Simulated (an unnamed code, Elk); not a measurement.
# Changing the Hamiltonian for RbH

```yaml
crystal:
  lattice:
    - [0.00000, 3.01850, 3.01850]
    - [3.01850, 0.00000, 3.01850]
    - [3.01850, 3.01850, 0.00000]
  atoms:
    - { symbol: Rb, position: [0.00000, 0.00000, 0.00000] }
    - { symbol: H, position: [0.50000, 0.50000, 0.50000] }
```

Atoms are numbered in the order listed.

The cell is COD entry 9008709, as deposited and not checked against the literature; nothing was relaxed.

Level of theory: DFT, PBE, all-electron APW+lo, Dirac cores, scalar-relativistic bands in Elk 11.2.3 with local patches.

Sampling and basis: a Γ-centred 7×7×7 k mesh, Fermi–Dirac smearing of 0.0136 eV, R·Kmax = 8 on the mean sphere radius, lmax = 10, no spin polarisation; local orbitals for empty d or f shells were added to the species files; the unnamed code's LAPW agrees with Elk's plain run of this crystal within 0.15 eV in the gap (where the two part, Elk's levels and gaps are left out).

Sphere radii are held at Rb 2.60, H 1.40 bohr in all runs.

```csv
run,gap on the k mesh (eV),sphere charge Rb1 (e),sphere charge H2 (e)
base (PBE),3.21,35.400,0.711
spin-orbit coupling on,3.20,35.400,0.711
TB-mBJ exchange potential,?,35.472,?
```

Q: What belongs in the row "TB-mBJ exchange potential", column "gap on the k mesh (eV)"?

A: 5.58.

Q: Fill in "sphere charge H2 (e)" for the row "TB-mBJ exchange potential".

A: 0.865.

TB-mBJ is a potential without an energy functional, made for band gaps.

Wall times with 2 atoms in the input: unnamed code, 4.5 s on one thread of Intel Xeon Platinum 8488C (Sapphire Rapids). The hosts were shared, and the unnamed code was a development build.
